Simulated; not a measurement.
**AlGaN$_{2}$: O interstitial**

All numbers below come from DFT PBE, scalar-relativistic, plane waves, PAW. Settings: 420 eV cutoff, 2×2×2 k-mesh, shifted by half a step, Gaussian smearing of 0.01 eV, collinear spin in charge -1 alone.

Host crystal, relaxed:

```
CELL_PARAMETERS angstrom
3.17222 0.00000 0.00000
-1.58611 2.74722 0.00000
0.00000 0.00000 5.14278
ATOMIC_POSITIONS crystal
Al 0.00000 0.00000 0.99930
Ga 0.66667 0.33333 0.49727
N 0.66667 0.33333 0.11166
N 0.00000 0.00000 0.62817
```

Supercell of 36 atoms, rows in host cell vectors: 1 -1 -1; -2 -1 -1; 1 2 -1. Atoms relax at the host's cell from a start displaced at random by 0.06 Å near the defect, so other minima may exist. The cell is small, so energies carry finite-size errors of tenths of an eV. The host's Kohn–Sham gap is 2.69 eV.

Defect: O interstitial, charge -1.

Command:

```bash
dft run input.yaml --threads 4 --pin off --max-ram 10240MiB --backend cpu --events-out ev --progress --plain --runs-dir out
```

The input:

```yaml
crystal:
  lattice:
    - [4.7583312073, -2.7472238035, -5.1427755738]
    - [-4.7583312073, -2.7472238034, -5.1427755738]
    - [1.0e-10, 5.4944476069, -5.1427755738]
  atoms:
    - { symbol: Al, position: [-0.0186092028, 0.0465185306, -0.0087680412], spin: 0.125 }
    - { symbol: Al, position: [0.6610554039, 0.0004995675, 0.3322938542] }
    - { symbol: Al, position: [0.3484746344, 0.6623403738, -0.0055442871] }
    - { symbol: Al, position: [0.3293750204, 0.0002633456, 0.6655964711] }
    - { symbol: Al, position: [-0.0077311116, 0.6624126764, 0.3381618077] }
    - { symbol: Al, position: [0.6560164506, 0.3412501687, -0.0007141808] }
    - { symbol: Al, position: [0.6628805241, 0.6672605236, 0.6672481663] }
    - { symbol: Al, position: [0.3266799131, 0.3341101598, 0.3312925436] }
    - { symbol: Al, position: [-0.0045754236, 0.3308406598, 0.6619691415] }
    - { symbol: Ga, position: [0.280764408, 0.2821156461, 0.9399963571] }
    - { symbol: Ga, position: [0.9384248001, 0.283367779, 0.2806024507] }
    - { symbol: Ga, position: [0.6132445065, 0.9472508897, 0.9448602936], spin: 0.125 }
    - { symbol: Ga, position: [0.6075660146, 0.2783735934, 0.6092122421] }
    - { symbol: Ga, position: [0.2706502491, 0.9486646547, 0.2753705045] }
    - { symbol: Ga, position: [0.9424784238, 0.5938051173, 0.9364881953], spin: 0.125 }
    - { symbol: Ga, position: [0.9410442768, 0.941991916, 0.6111583616] }
    - { symbol: Ga, position: [0.6085555967, 0.615644711, 0.2788554248], spin: 0.125 }
    - { symbol: Ga, position: [0.275824485, 0.6114516193, 0.6086442323] }
    - { symbol: "N", position: [0.4046769604, 0.4067160778, 0.0717982554] }
    - { symbol: "N", position: [0.0671976998, 0.4028119759, 0.4114494592] }
    - { symbol: "N", position: [0.7224921743, 0.0943316672, 0.0666462192], spin: 0.125 }
    - { symbol: "N", position: [0.7361383814, 0.4074504074, 0.7398143316] }
    - { symbol: "N", position: [0.4001201009, 0.0740951261, 0.40622418] }
    - { symbol: "N", position: [0.0955097842, 0.6578276049, 0.0751222592], spin: 0.125 }
    - { symbol: "N", position: [0.0683365276, 0.0724584642, 0.7396633249] }
    - { symbol: "N", position: [0.7338151633, 0.7380182209, 0.4133999379], spin: 0.125 }
    - { symbol: "N", position: [0.4045481785, 0.7408695081, 0.7376393842] }
    - { symbol: "N", position: [0.1216643393, 0.1381513601, 0.1208834473] }
    - { symbol: "N", position: [0.7870812494, 0.1221466538, 0.4564290375] }
    - { symbol: "N", position: [0.4540828833, 0.7952442975, 0.1219739215] }
    - { symbol: "N", position: [0.4551523536, 0.1221361884, 0.7878164296] }
    - { symbol: "N", position: [0.1206421845, 0.789398487, 0.4549102671] }
    - { symbol: "N", position: [0.7814771033, 0.4579986101, 0.1245317569] }
    - { symbol: "N", position: [0.7901314592, 0.7871182142, 0.7938939745] }
    - { symbol: "N", position: [0.4529514337, 0.4565936939, 0.454027292] }
    - { symbol: "N", position: [0.1246025633, 0.4488583523, 0.779903723] }
    - { symbol: O, position: [0.976931382, 0.8341933241, 0.1157941137], spin: 0.125 }
  host:
    lattice:
      - [3.1722208049, 0.0, 0.0]
      - [-1.5861104024, 2.7472238034, 0.0]
      - [0.0, 0.0, 5.1427755738]
    atoms:
      - { symbol: Al, position: [0.0, 0.0, 0.9992953872] }
      - { symbol: Ga, position: [0.6666666667, 0.3333333333, 0.4972710445] }
      - { symbol: "N", position: [0.6666666667, 0.3333333333, 0.1116634303] }
      - { symbol: "N", position: [0.0, 0.0, 0.628170148] }
total_charge: -1
basis:
  ecutwfc: 420
  xc_grid: 2
kpoints:
  mp_grid: { grid: [2, 2, 2], shift: [0.5, 0.5, 0.5] }
hamiltonian:
  xc: pbe
scf:
  occupations: { method: gaussian, width: 0.01 }
output:
  forces: true
  stress: false
  eigenvalues: true
  populations: true
  charged_corrections:
    defect_position: [0.79861111, 0.79861111, 0.11111111]
    epsilon: [[9.3114, 0.0, 0.0], [0.0, 9.3114, 0.0], [0.0, 0.0, 10.5144]]
  write_density: true
  write_potential: true
  elf: true
  volumetric_format: npy
magnetization:
  spin_polarized: true
relax:
  adjacent_minimum: "off"
  f_tol: 0.025
  max_steps: 45
```

From the output:

```
Warning: RAYON_NUM_THREADS=4 ignored (pool sized by the plan → 4); use --threads N
Crystal: 37 atoms, lattice volume = 403.364 Å³
Basis set: ecut = 420 eV, 7913 PW (Γ), exchange–correlation on 108×108×108 points (8 copies of the dense FFT grid, shifted against one another)
Bands: 158, of which v1, the nominal top of the filled ones, is band 121 counted from 1 (120 counted from 0)
Symmetry: 1 space group operations
Space group: P1 (ITA 1), of the structure as read, at distance tolerance 7.4e-5 Å
k-points: 4 of 8 (time reversal used)
relax step   1: F+E_penalty+E_count = -46380.43115259 eV  Δ(F+E_penalty+E_count) = +0.000e0 eV  max|allowed force component| = 1.278e0 eV/Å  Δτ_max = 0.0000 Å
relax step   2: F+E_penalty+E_count = -46380.51783100 eV  Δ(F+E_penalty+E_count) = -8.668e-2 eV  max|allowed force component| = 7.449e-1 eV/Å  Δτ_max = 0.0263 Å
relax step   3: F+E_penalty+E_count = -46380.57394719 eV  Δ(F+E_penalty+E_count) = -5.612e-2 eV  max|allowed force component| = 1.606e-1 eV/Å  Δτ_max = 0.0344 Å
relax step   4: F+E_penalty+E_count = -46380.57931945 eV  Δ(F+E_penalty+E_count) = -5.372e-3 eV  max|allowed force component| = 6.084e-2 eV/Å  Δτ_max = 0.0157 Å
relax step   5: F+E_penalty+E_count = -46380.57754537 eV  Δ(F+E_penalty+E_count) = +1.774e-3 eV  max|allowed force component| = 1.582e-1 eV/Å  Δτ_max = 0.0411 Å
relax step   6: F+E_penalty+E_count = -46380.58268276 eV  Δ(F+E_penalty+E_count) = -3.363e-3 eV  max|allowed force component| = 4.640e-2 eV/Å  Δτ_max = 0.0206 Å
relax step   7: F+E_penalty+E_count = -46380.58290220 eV  Δ(F+E_penalty+E_count) = -2.194e-4 eV  max|allowed force component| = 1.595e-2 eV/Å  Δτ_max = 0.0031 Å
SCF converged after 7 iterations
Free energy (F): -46380.582902 eV
E sigma→0 (E₀):  -46380.582834 eV
Fermi energy:    12.268816 eV
```

The relaxation gained 0.15 eV in 7 steps. Time: 4.5 min on 4 threads of Arm Neoverse V2 (shared host), peak memory 1.6 GiB.